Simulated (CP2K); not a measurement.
Runs of CP2K 2026.2 on CuO. Symmetry: P4/mmm, No. 123, tetragonal system. The conventional cell has a = 4.161 Å, b = 4.161 Å, c = 3.888 Å, α = 90.00°, β = 90.00°, γ = 90.00°. Around Cu (site symmetry mmm) lie 4 O at 1.94 to 2.08 Å. Around Cu (site symmetry 4/mmm) lie 6 O at 1.94 to 2.08 Å. Around O (site symmetry 4/mmm) lie 6 Cu at 1.94 to 2.08 Å. O (site symmetry mmm) has 4 Cu at 1.94 to 2.08 Å as nearest neighbours. Measurements of this composition are mostly on another form, of space group No. 15.

```tsv
potentials or basis	gap on the mesh (eV)	pressure (GPa)
POTENTIAL_UZH Cu GTH-SCAN-q11, O GTH-SCAN-q6; DZVP-MOLOPT-SR-GTH basis	none	(b)
GTH_POTENTIALS Cu GTH-BLYP-q11, O GTH-BLYP-q6; DZVP-MOLOPT-SR-GTH basis	none	3.1
GTH_POTENTIALS Cu GTH-PBE-q11, O GTH-PBE-q6; DZVP-MOLOPT-SR-GTH basis	none	(a)
POTENTIAL_UZH Cu GTH-PBE0-q11, O GTH-PBE0-q6; DZVP-MOLOPT-SR-GTH basis	none	5.9
GTH_POTENTIALS Cu GTH-PADE-q11, O GTH-PADE-q6; DZVP-MOLOPT-SR-GTH basis	none	2.7
```

Alike in all rows: task band structure; level PBE; no spin polarisation; cell as given; k mesh 7 × 7 × 7; smearing fermi-dirac 0.05 eV.

Q: Estimate the missing entries.

A: (a) 4.6; (b) 5.1.

Caveats: the basis of atomic orbitals isn't converged, which shifts pressures, moduli and gaps; an odd number of electrons without spin polarisation forces a metal; a magnetic or distorted state may lie lower; the run has no spin polarisation; semilocal functionals often make such compounds metallic where correlation or magnetic order opens a gap, which also shifts bond lengths; the potentials were made for another functional, which shifts forces and pressure (some runs).

A gap of «none» marks a metal or a gap under the smearing width.

Time and hardware: 5 timed runs behind this (PBE band structure; inputs of 6 atoms) took 62 to 74 s of wall time each (median 69 s), on 2 MPI ranks of Arm Neoverse V2. Launch command: `OMP_NUM_THREADS=1 mpirun -n 2 cp2k.psmp -i cuo_bands.inp -o cuo_bands.out`. The hosts were shared, so the times are rough.
